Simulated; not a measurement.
## Stress against strain in AgCl

```
CELL_PARAMETERS angstrom
0.00000 2.77315 2.77315
2.77315 0.00000 2.77315
2.77315 2.77315 0.00000
ATOMIC_POSITIONS crystal
Ag 0.50000 0.50000 0.50000
Cl 0.00000 0.00000 0.00000
```

Atoms are numbered in the order listed.

The cell comes from COD entry 9011666, which wasn't checked; take it as a given geometry.

Method: DFT, LDA, all-electron LAPW, scalar-relativistic.

Numerical set-up: a Γ-centred 8×8×8 k mesh, Fermi–Dirac smearing of 0.02 eV, basis error target 0.5 meV/atom, no spin polarisation.

The strain is applied along the Cartesian axes of the cell as listed (the other components stay zero). Fractional coordinates are held (clamped ions).

σ is the change of stress from the unstrained cell, whose pressure is -5.56 GPa (positive in compression); in σ tension is positive, so slopes are stress–strain coefficients at that pressure.

Only quantities that a quadratic follows smoothly over the whole series are listed; rougher ones are left out.

```csv
εxx = εyy,σzz (GPa),σxx (GPa)
-0.0300,-2.40,-3.16
-0.0200,-1.55,-1.91
-0.0100,-0.75,-0.86
0.0000,0.00,0.00
0.0200,1.37,1.27
0.0300,1.98,1.72
```

(1) Fit the series and read off the stiffness at zero strain.

(2) One run, at εxx = εyy = 0.0100, is withheld. Predict its row.

Results:

(1) Least-squares fits y = p0 + p1 x + p2 x² to the rows give σzz (GPa): p1 = 73, p2 = -240; σxx (GPa): p1 = 80.7, p2 = -810. So 2 C12 = 73 GPa and C11 + C12 = 81 GPa.

(2) The fits give 0.71, 0.74; the run gave 0.71, 0.71.

Run times: 7 timed runs behind this (inputs of 2 atoms) needed 9 to 14 s of wall time each (median 12 s), on one thread of Arm Neoverse V1 or Intel Xeon Platinum 8488C (Sapphire Rapids). Launch command: `dft run input.yaml --threads 1 --pin off --max-ram 3072MiB --backend cpu --events-out ev --progress --plain --runs-dir out`. The hosts were shared with other jobs. The program was a development build.
